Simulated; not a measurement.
Crystal: SbAs.

```
Sb As
1.0
     2.03271    1.17359    3.71659
    -2.03271    1.17359    3.71659
     0.00000   -2.34718    3.71659
Sb As
1 1
Direct
  0.77090 0.77090 0.77090
  0.22910 0.22910 0.22910
```

The cell is a database's computed one.

Base run:

| Property | Result |
| --- | --- |
| Program | unnamed code |
| Functional | PBEsol |
| Potentials or basis | all-electron LAPW, scalar-relativistic |
| Cutoff | 251 eV |
| Density cutoff | 1004 eV |
| Basis error allowed | 0.001 eV/atom |
| k mesh | 8 × 8 × 8 |
| Occupations | fermi-dirac, width 0.05 eV |
| Spin | no spin polarisation |

Its results: pressure -1.7 GPa; largest force 0.099 eV/Å.

Q: After a change of settings the same cell gave: pressure 5.5 GPa; largest force 0.159 eV/Å. Which change was it?
A. potentials or basis from all-electron LAPW, scalar-relativistic to all-electron LAPW, inner shells corrected to Dirac's equation
B. k mesh from 8 × 8 × 8 to 6 × 6 × 6
C. potentials or basis from all-electron LAPW, scalar-relativistic to all-electron LAPW, non-relativistic
D. functional from PBEsol to BLYP

A: D.

BLYP binds less tightly than PBEsol, so the same cell stands under more pressure.

Not every run made on this cell is shown here.

Timing: 8 timed runs behind this (inputs of 2 atoms) needed 26 s to 1.7 min of wall time each (median 38 s), on one thread of various AMD EPYC and Arm Neoverse processors. Among them: PBEsol single point, 32 s; PBEsol band structure (4 runs), 39 s to 1.7 min each. The times give a sense of scale, and aren't a controlled comparison. The hosts were shared, and the program was a development build.
